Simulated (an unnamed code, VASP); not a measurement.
**Two plane-wave programs on BN**

```
B N
1.0
     2.51080    0.00000    0.00000
    -1.25540    2.17441    0.00000
     0.00000    0.00000    7.25023
B N
2 2
Direct
  0.33333 0.66667 0.25000
  0.66667 0.33333 0.75000
  0.33333 0.66667 0.75000
  0.66667 0.33333 0.25000
```

Alike in both runs: functional PBE; dispersion D3(BJ); k mesh 12 × 12 × 4; occupations gaussian, width 0.02 eV; no spin polarisation.

The unnamed code relaxed the structure, and its values are those at the end. VASP's run is a single point on that final structure, the one shown.

|  | VASP | unnamed code |
| --- | --- | --- |
| version | VASP 6.6.1 | unnamed code |
| potentials or method | VASP PAW PBE potentials, release 64 (B, N) | scalar-relativistic, plane waves, PAW |
| plane-wave cutoff (eV) | 520 | 420 |
| valence electrons in the cell | 16 | 16 |

VASP gave:

* gap on the k mesh at the Fermi level (eV): 4.39
* least direct gap on the mesh (eV): 4.64
* pressure (GPa): -1.5

Problem. Estimate the unnamed code's values.

Solution. gap on the k mesh at the Fermi level (eV): 4.40; least direct gap on the mesh (eV): 4.65; pressure (GPa): -1.5.

A k mesh can miss the band edges. PBE gaps usually lie below the measured ones, often by a third to a half.

Time and hardware:

- unnamed code: 10 s of wall time on 1 thread (processor not recorded), started by `dft run input.yaml --threads 1 --pin off --max-ram 2560MiB --backend cpu --events-out ev --progress --plain --runs-dir out`.

Each time is that of a single run on a host shared with other jobs, which can slow it. The unnamed code's time covers its whole relaxation, of 6 steps. The unnamed code was a development build. These times show the scale of the cost.
